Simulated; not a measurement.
## SnS: the effect of target pressure

Crystal: SnS.

```
Sn S
1.0
     0.00000    3.26514    3.26514
     3.26514    0.00000    3.26514
     3.26514    3.26514    0.00000
Sn S
1 1
Direct
  0.00000 0.00000 0.00000
  0.25000 0.25000 0.25000
```

Measurements of this composition are mostly on another form, of space group No. 62.

Alike in all runs:

| Property | Result |
| --- | --- |
| Program | unnamed code |
| Task | relaxation of cell and atoms |
| Functional | PBE |
| Potentials or basis | built-in PAW |
| Cutoff | 420 eV (not typed: the program's choice for these potentials) |
| k mesh | 7 × 7 × 7 |
| Occupations | fermi-dirac, width 0.05 eV |
| Spin | no spin polarisation |

Each run relaxes the cell or the atoms first.

| target pressure | relaxed volume (Å³/atom) |
| --- | --- |
| 0 GPa | 34.73 |
| 2 GPa | 33.02 |
| 5 GPa | 30.87 |
| 10 GPa | 28.36 |
| 20 GPa | 24.92 |
| 30 GPa | ? |

Task: What does the run with target pressure 30 GPa give?

Result: Relaxed volume 22.65 Å³/atom.

Worked out: In Murnaghan's law V^(-B') rises as a straight line in P. The other rows fit best with B' = 2.9, V0 = 34.75 Å³/atom and B0 = 36 GPa, which gives 22.72 Å³/atom at 30 GPa, against the run's 22.65.

Caveats: the plane-wave basis is chosen anew once the cell has moved, so the energies of steps on either side of that aren't comparable; the volume moved by over 15 % (some runs).

Run times: 6 timed runs behind this (PBE cell relaxation; inputs of 2 atoms) took 4.7 to 9.7 s of wall time each (median 7.4 s), on 2 threads of Arm Neoverse V1. Launch command: `dft run input.yaml --threads 2 --pin off --max-ram 5632MiB --backend cpu --events-out ev --progress --plain --runs-dir out`. The hosts were shared, and the program was a development build.
